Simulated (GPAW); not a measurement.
Runs of GPAW 26.7.0 on MnAu. Symmetry: Pm-3m, No. 221, cubic system. Conventional cell: a = 3.208 Å, b = 3.208 Å, c = 3.208 Å, α = 90.00°, β = 90.00°, γ = 90.00°. Au (site symmetry m-3m) is surrounded by 8 Mn at 2.78 Å. Around Mn (site symmetry m-3m) lie 8 Au at 2.78 Å. The cell comes from a database or a generator and needn't be the stable form of this composition.

```csv
task,level,potentials or basis,cell,band path,band points,gap on the mesh (eV),pressure (GPa),moment (μB)
band structure,LDA,"the program's PAW data sets (release 1.2.1) made for this functional, pw",as given,"GXMGRX,MR",80,-,-10.7,(a)
single point,PBEsol,"PAW data sets generated in the run's folder for this functional, pw","atoms moved at random, drawn with an rms of 0.05 Å",-,-,none,-4.8,4.03
band structure,PBEsol,"PAW data sets generated in the run's folder for this functional, pw",as given,"GXMGRX,MR",80,-,-5.2,4.03
single point,PBEsol,"PAW data sets generated in the run's folder for this functional, pw",as given,-,-,none,-5.2,4.03
```

Alike in all rows: spin collinear, ferromagnetic start; k mesh 8 × 8 × 8; cutoff (eV) 600; smearing fermi-dirac 0.05 eV.

**Question.** Fill in the values left out.

**Answer.** (a) 3.94.

Caveats: with these Cu and Au data sets, volumes or pressures lay over 1.5 % or 2 GPa off other programs in two to four cells of ten; spin-orbit coupling is left out, which moves the levels of the heavy elements (some runs).

A k mesh can miss the band edges, and the runs leave out spin-orbit coupling on Au.

A gap of «none» marks a metal or a gap under the smearing width.

Wall time of the runs with 2 atoms in the input: LDA band structure, 87 s; PBEsol band structure, 94 s; PBEsol single point (2 runs), 51 s to 5 min each. They ran on one thread of Arm Neoverse V1. Each time covers all that its run computed. The hosts were shared with other jobs.
